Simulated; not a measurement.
The cell is COD entry 1011078, as deposited and not checked against the literature; nothing was relaxed. It is an old determination, and later ones may differ.

An input for HgI and the output that it gave: DFT, PBE, all-electron LAPW, scalar-relativistic.

```yaml
crystal:
  lattice:
    - [-2.46, 2.46, 5.805]
    - [2.46, -2.46, 5.805]
    - [2.46, 2.46, -5.805]
  atoms:
    - { symbol: Hg, position: [0.116, 0.116, 0.0] }
    - { symbol: Hg, position: [0.884, 0.884, 0.0] }
    - { symbol: I, position: [0.347, 0.347, 0.0] }
    - { symbol: I, position: [0.653, 0.653, 0.0] }
kpoints:
  mp_grid: { grid: [5, 5, 7] }
  band_path:
    path:
      - [0.0, 0.0, 0.0]
      - [0.0, 0.0, 0.5]
      - [0.25, 0.25, 0.25]
      - [0.0, 0.5, 0.0]
      - [0.0, 0.0, 0.0]
      - [0.5, 0.5, -0.5]
      - [0.2948958062, 0.7051041938, -0.2948958062]
      - [-0.2948958062, 0.2948958062, 0.2948958062]
      - [0.0, 0.0, 0.0]
    npoints: 8
scf:
  occupations: { method: fermi_dirac, width: 0.02 }
hamiltonian:
  xc: pbe
  pseudopotentials: { kind: all_electron, lapw: { basis_error: 0.0005 } }
output:
  forces: true
  stress: true
  eigenvalues: true
  populations: true
  dos: { projected: true, de: 0.2, e_range: [-14, 8] }
```

The log:

```
Warning: crystal.symmetry: narrowed to the stabiliser of the k-point mesh — unitary ops 16 → 4; excluded 12 operations that carry a point of the 5×5×7 mesh (shift [0, 0, 0]) off the mesh (the run samples exactly the mesh kpoints.mp_grid names, as under crystal.symmetry.detect: false, and its converged state has the mesh's symmetry, not the crystal's; ε∞, the Born charges and the force constants of a linear response (`dielectric:` by the response, `phonons.method: dfpt`) are averaged over those of the crystal's operations that the state keeps within a tolerance, where `mesh_tensors`, `unaveraged_element` or `gamma_mean_max_change_ev_ang2` stands beside them; a row that `dielectric.field_direction` solves alone is averaged likewise, with nothing beside; a Γ-centred mesh of equal divisions is mapped onto itself by every operation and keeps the whole group, as does a half-shifted one under kpoints.further_shifts: images)
Hg: projections on atomic orbitals take those of the free atom 1s2 2s2 2p6 3s2 3p6 3d10 4s2 4p6 4d10 4f14 5s2 5p6 5d10 6s2, of charge +0.00 (hamiltonian.pseudopotentials.projection_atoms)
I: projections on atomic orbitals take those of the free atom 1s2 2s2 2p6 3s2 3p6 3d10 4s2 4p6 4d10 5s2 5p5, of charge +0.00 (hamiltonian.pseudopotentials.projection_atoms)
LAPW: plane waves up to 9.061 Å⁻¹, error target 5.0e-4 eV per atom; small_component_spin mean_spin; I in spheres of 1.335 Å, 25 of its electrons in bands, Dirac shells []; Hg in spheres of 1.347 Å, 44 of its electrons in bands, Dirac shells []
Engine: dft
Pseudopotentials: kind: all_electron
Pseudopotential: Hg, LAPW, valence charge 44, Koelling and Harmon's equation, gaussian nucleus
Pseudopotential: I, LAPW, valence charge 25, Koelling and Harmon's equation, gaussian nucleus
Functional definition: PBE
  parameter kappa = 0.804
  parameter beta = 0.06672455060314922
  exchange = pbe_x(kappa = kappa, mu = beta*pi^2/3)
  correlation = pbe_c(beta = beta)
Crystal: 4 atoms, lattice volume = 140.518 Å³
Basis set: ecut = 312.7834493467828 eV, 1737 PW (Γ), FFT grids on a1+a3, a2+a3, a3, exchange–correlation at level 2
Bands: 83, of which v1, the nominal top of the filled ones, is band 69 counted from 1 (68 counted from 0)
Symmetry: 4 space group operations
k-points: 54 of 175
Non-local potential: Hg, projectors of the file, none
Non-local potential: I, projectors of the file, none
Initial density: superposition of atomic densities (chi_scale 0.1, normalization cell, long waves kept (reshape's long-wave potential 0.05 eV rms))
Initial wavefunctions: plane waves of lowest kinetic energy (no species holds an atomic orbital)
Functional: x = pbe(κ = 0.804, μ = 0.2195149727645171), c = pbe(β = 0.06672455060314922)
iter 1 solved again at ethr=7.10e-4 eV; its pass at ethr=1.00e-1 eV (dr2=9.79e-1 eV) is discarded
SCF iter   1: F=—  HF=-1454944.807270 eV  |F-HF|=—  |Δ(HF+E_count)|=         —  Δρ=1.66e-2  dr2=9.80e-1  ethr=7.10e-4  ⟨swp⟩=2.7  Hψ=27635  notcnv=0
preconditioner: auto → Resta (q_TF=auto, 2.720 Å⁻¹)  ε∞=3.4  [insulator: Δε(μ)=1.870 eV  Ē_g=12.389 eV  σ=0.020 eV  W_gap=1.00  n_scr=36 (ndim 8)  ℏωp=19.3 eV  f_vac=0.284  D(μ)=0.00/eV (n_scr^D=0)  ε∞_Penn≈3.4]
SCF iter   2: F=—  HF=-1454944.437302 eV  |F-HF|=—  |Δ(HF+E_count)|=   3.70e-1  Δρ=7.60e-3  dr2=1.69e-1  ethr=7.10e-4  ⟨swp⟩=3.0  Hψ=13833  notcnv=0
SCF iter   3: F=—  HF=-1454944.403953 eV  |F-HF|=—  |Δ(HF+E_count)|=   3.33e-2  Δρ=4.51e-3  dr2=5.97e-2  ethr=1.22e-4  ⟨swp⟩=2.0  Hψ=13660  notcnv=0
iter 4 solved again at ethr=2.25e-6 eV; its pass at ethr=4.33e-5 eV (dr2=3.11e-3 eV) is discarded
SCF iter   4: F=—  HF=-1454944.392658 eV  |F-HF|=—  |Δ(HF+E_count)|=         —  Δρ=1.34e-3  dr2=3.10e-3  ethr=2.25e-6  ⟨swp⟩=2.0  Hψ=22787  notcnv=0
the basis was enlarged: its passes take 718.2 KiB over the memory plan, 1 of 1 planned eigensolver slots
SCF iter   5: F=—  HF=-1454944.392639 eV  |F-HF|=—  |Δ(HF+E_count)|=   1.91e-5  Δρ=3.67e-4  dr2=2.07e-4  ethr=2.25e-6  ⟨swp⟩=2.4  Hψ=12943  notcnv=0
SCF iter   6: F=—  HF=-1454944.392748 eV  |F-HF|=—  |Δ(HF+E_count)|=   1.09e-4  Δρ=1.15e-4  dr2=2.58e-5  ethr=1.50e-7  ⟨swp⟩=3.0  Hψ=13185  notcnv=0
SCF iter   7: F=—  HF=-1454944.392776 eV  |F-HF|=—  |Δ(HF+E_count)|=   2.86e-5  Δρ=4.03e-5  dr2=4.62e-6  ethr=1.87e-8  ⟨swp⟩=3.0  Hψ=13337  notcnv=0
SCF iter   8: F=—  HF=-1454944.392775 eV  |F-HF|=—  |Δ(HF+E_count)|=   1.53e-6  Δρ=1.37e-5  dr2=5.47e-7  ethr=3.35e-9  ⟨swp⟩=3.0  Hψ=13126  notcnv=0
SCF iter   9: F=-1454944.392775 eV  HF=-1454944.392775 eV  |F-HF|=4.66e-8  |Δ(HF+E_count)|=   5.06e-7  Δρ=3.72e-6  dr2=3.07e-8  ethr=3.96e-10  ⟨swp⟩=3.0  Hψ=13438  notcnv=0
SCF 1 converged in 9 iterations: F = -1454944.392775 eV  dr2 = 3.07e-8
NSCF: frozen V_eff on 65 k-points
SCF converged after 9 iterations
Free energy (F): -1454944.392775 eV
Harris-Foulkes:  -1454944.392775 eV  (|F-HF|=4.66e-8)
Internal energy: -1454944.392775 eV  (E = F + TS)
E sigma→0 (E₀):  -1454944.392775 eV
Fermi energy:    10.000176 eV
--- Per-component energies (eV) ---
  E_band       = -12604.163895
  E_kinetic    = 1631354.646747
  E_xc         = -30151.971231
  E_electrostatic = -3056147.068291  (all electrons and nuclei)
  E_smearing   = -0.000000  (= −TS)
  E_closure    = 0.000000  (closes the sum)
  E_atoms      = -1454940.101866  (free atoms, spherical and without spin; not in F)
  Σ components = -1454944.392775   (vs F -1454944.392775, Δ=0.00e0)
  Basis errors (estimates in eV, not in F): energy 2.3e-4 per atom: plane waves 2.0e-4 (1.2e-4 summed), levels above the bands 5.4e-220, relativity 2.4e-8, radial functions 2.2e-5, core shells 6.2e-8; eigenvalues (radial functions only) 7.1e-7; not estimated: angular momenta, meshes, grids; target (lapw.basis_error) 5.0e-4; muffin-tin radii I 1.335 Å, Hg 1.347 Å
--- Forces (eV/Å), atoms counted from 1 ---
  atom   1  Hg     0.00003435     0.00003435    -0.95186554
  atom   2  Hg    -0.00003435    -0.00003435     0.95186554
  atom   3  I     -0.00020120    -0.00020120     0.57266964
  atom   4  I      0.00020120     0.00020120    -0.57266964
  max |Σ_I F_I| component: 1.11e-16 eV/Å
--- Stress (GPa, compression-positive) ---
        1.852144      -0.003352      -0.001092
       -0.003352       1.852144      -0.001092
       -0.001092      -0.001092       3.994330
  P = ⅓ Tr σ = 2.5662 GPa (25.662 kbar)
--- Band table (eV; the first three rows and the last of 54) ---
  k-point 0: bands = ["-334.8369", "-334.8369", "-334.8340", "-334.8340", "-334.7898", "-334.7898", "-334.7898", "-334.7898", "-334.7828", "-334.7828", "-165.1433", "-165.1433", "-112.2236", "-112.2236", "-112.0915", "-112.0915", "-112.0914", "-112.0914", "-104.5430", "-104.5392", "-82.5319", "-82.5319", "-82.5319", "-82.5319", "-82.5012", "-82.5012", "-82.4992", "-82.4992", "-82.4880", "-82.4880", "-82.4878", "-82.4878", "-82.4853", "-82.4848", "-53.1209", "-53.0312", "-52.9548", "-52.9548", "-52.9472", "-52.9472", "-35.0129", "-35.0092", "-34.9680", "-34.9680", "-34.9677", "-34.9677", "-34.8556", "-34.8550", "-34.8549", "-34.8547", "-3.1693", "-2.3105", "2.1846", "3.1312", "3.1312", "3.6195", "3.6342", "3.7490", "3.7821", "3.7822", "3.8012", "4.1399", "5.9116", "6.2401", "6.4735", "7.6085", "7.6086", "8.1881", "8.1882", "12.3532", "14.1461", "14.1461", "15.0130", "15.9659", "16.0114", "17.5962", "17.5962", "17.9524", "18.0804", "19.6124", "20.3438", "20.3438", "20.4061"]
  k-point 1: bands = ["-334.8369", "-334.8369", "-334.8340", "-334.8340", "-334.7898", "-334.7898", "-334.7898", "-334.7898", "-334.7828", "-334.7828", "-165.1433", "-165.1433", "-112.2236", "-112.2236", "-112.0915", "-112.0915", "-112.0914", "-112.0914", "-104.5430", "-104.5392", "-82.5319", "-82.5319", "-82.5319", "-82.5319", "-82.5012", "-82.5012", "-82.4992", "-82.4992", "-82.4880", "-82.4880", "-82.4878", "-82.4878", "-82.4853", "-82.4848", "-53.1209", "-53.0312", "-52.9548", "-52.9548", "-52.9472", "-52.9472", "-35.0129", "-35.0092", "-34.9681", "-34.9680", "-34.9677", "-34.9676", "-34.8556", "-34.8550", "-34.8549", "-34.8547", "-3.0997", "-2.3394", "2.1921", "3.0976", "3.1283", "3.5901", "3.6460", "3.7168", "3.7260", "3.8035", "3.8647", "4.0949", "5.5785", "6.0184", "6.5169", "7.4577", "8.0952", "8.2948", "8.7216", "12.3724", "13.0455", "13.7960", "15.3723", "15.9769", "15.9977", "16.9908", "17.9861", "18.0468", "18.4095", "19.4350", "19.9506", "20.1414", "20.4397"]
  k-point 2: bands = ["-334.8369", "-334.8369", "-334.8340", "-334.8340", "-334.7898", "-334.7898", "-334.7898", "-334.7898", "-334.7828", "-334.7828", "-165.1433", "-165.1433", "-112.2236", "-112.2236", "-112.0915", "-112.0915", "-112.0914", "-112.0914", "-104.5430", "-104.5392", "-82.5319", "-82.5319", "-82.5319", "-82.5319", "-82.5012", "-82.5012", "-82.4992", "-82.4992", "-82.4880", "-82.4880", "-82.4878", "-82.4878", "-82.4853", "-82.4848", "-53.1209", "-53.0312", "-52.9548", "-52.9548", "-52.9472", "-52.9472", "-35.0129", "-35.0092", "-34.9683", "-34.9680", "-34.9677", "-34.9674", "-34.8554", "-34.8552", "-34.8548", "-34.8547", "-2.9459", "-2.4153", "2.2032", "3.0323", "3.1229", "3.5886", "3.6773", "3.6961", "3.7028", "3.8272", "3.9219", "4.0446", "5.2502", "6.0279", "6.8004", "7.1401", "7.8604", "8.1971", "8.9461", "12.4291", "13.5639", "13.5905", "14.6101", "15.2977", "16.2593", "16.7928", "18.5536", "18.8701", "18.9304", "19.4449", "19.9152", "21.0832", "21.1042"]
  k-point 53: bands = ["-334.8369", "-334.8369", "-334.8340", "-334.8340", "-334.7898", "-334.7898", "-334.7898", "-334.7898", "-334.7828", "-334.7828", "-165.1433", "-165.1433", "-112.2236", "-112.2236", "-112.0915", "-112.0915", "-112.0914", "-112.0914", "-104.5430", "-104.5392", "-82.5319", "-82.5319", "-82.5319", "-82.5319", "-82.5012", "-82.5012", "-82.4992", "-82.4992", "-82.4880", "-82.4880", "-82.4878", "-82.4878", "-82.4853", "-82.4848", "-53.1209", "-53.0312", "-52.9548", "-52.9548", "-52.9472", "-52.9471", "-35.0130", "-35.0091", "-34.9685", "-34.9684", "-34.9672", "-34.9672", "-34.8555", "-34.8551", "-34.8549", "-34.8547", "-2.8032", "-2.6666", "2.1868", "3.0347", "3.0485", "3.6050", "3.6263", "3.6910", "3.7318", "3.7945", "3.9458", "3.9565", "4.9460", "6.5765", "7.1611", "7.3412", "8.3863", "8.6513", "8.8456", "11.8835", "13.8938", "14.2962", "15.0210", "15.1070", "15.6671", "15.6960", "16.7467", "17.1425", "18.4172", "19.2887", "19.7261", "19.7555", "20.1984"]
--- Löwdin populations: 4 sites ---
  site symbol       q [e]
     0     Hg     79.3396
     1     Hg     79.3396
     2      I     53.4813
     3      I     53.4813
  spilling = 0.001347 (of n_electrons = 266.000000)
```

Time and hardware: the run behind this (4 atoms in its input) took 6.2 min of wall time on one thread (processor not recorded). The program was a development build.
